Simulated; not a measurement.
HfTe2:

```
CELL_PARAMETERS angstrom
3.99240 0.00000 0.00000
-1.99620 3.45752 0.00000
0.00000 0.00000 7.03236
ATOMIC_POSITIONS crystal
Hf 0.00000 0.00000 0.00000
Te 0.66667 0.33333 0.75270
Te 0.33333 0.66667 0.24730
```

The cell is a database's computed one.

| Quantity | Value |
| --- | --- |
| Program | unnamed code |
| Task | relaxation of cell and atoms |
| Functional | revPBE |
| Dispersion | D3(BJ) |
| Potentials or basis | built-in PAW |
| Cutoff | 420 eV (not typed: the program's choice for these potentials) |
| k mesh | 8 × 8 × 4 |
| Occupations | fermi-dirac, width 0.05 eV |
| Spin | no spin polarisation |

At the start: volume 32.36 Å³/atom.

Problem. How do energy, volume and symmetry change on relaxing?

Solution. It ends after 8 steps and the volume is 27.72 Å³/atom (-14.3 %); space group P-3m1 (No. 164, to 0.05 Å).

The path:
```tsv
step	energy change (eV)	largest force (eV/Å)	volume (Å³)
1	0.0000	0.3096	97.07
2	-0.1229	0.3907	87.00
3	-0.1699	0.2588	82.80
4	-0.1779	0.0543	83.15
5	-0.1781	0.0083	83.23
6	-0.1760	0.0077	83.23
7	-0.1760	0.0001	83.16
8	-0.1760	0.0001	83.16
```

Final structure:
```xyz
3
Lattice="3.8570 0.0000 0.0000 -1.9285 3.3403 0.0000 0.0000 0.0000 6.4550" Properties=species:S:1:pos:R:3 pbc="T T T"
Hf    0.0000    0.0000    0.0000
Te    1.9285    1.1134    4.6563
Te    0.0000    2.2269    1.7987
```

Caveat: the plane-wave basis is chosen anew once the cell has moved, so the energies of steps on either side of that aren't comparable; the PAW data sets come from PBE, with cores solved anew for the run's functional, which leaves a small shift of forces and pressure.

The revPBE+D3(BJ) cell relaxation behind this (3 atoms in its input) took 24 s of wall time on 2 threads of Arm Neoverse V2, with a peak memory of 0.44 GiB. Launch command: `dft run input.yaml --threads 2 --pin off --max-ram 5120MiB --backend cpu --events-out ev --progress --plain --runs-dir out`. The host was shared, and the program was a development build.
